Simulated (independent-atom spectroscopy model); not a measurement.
k-ratios are calculated against notional pure-element standards by Monte Carlo with 8000 tracks; absorption is included, secondary fluorescence is not, and H to Be give no line.

**Question.** At 10 keV and take-off angle 52.5° a compound of density 3.701 g/cm³ gives the k-ratios Rb Lα 0.567, Bi Mα 0.368. It holds only these elements. What is its simplest formula?

**Answer.** The composition follows by iterating the matrix correction: Rb₃Bi, with mass fractions Rb 55.1 %, Bi 44.9 %. The matrix corrections, mass fraction over k-ratio, are Rb 0.97, Bi 1.22; the escaping fractions of the generated X-rays are Rb 0.86, Bi 0.84.

Run: 0.40 s of CPU time on 1 thread of Intel(R) Xeon(R) Processor @ 2.60GHz (shared host), peak memory 0.87 GiB. The time includes the standards where they had not yet been cached.
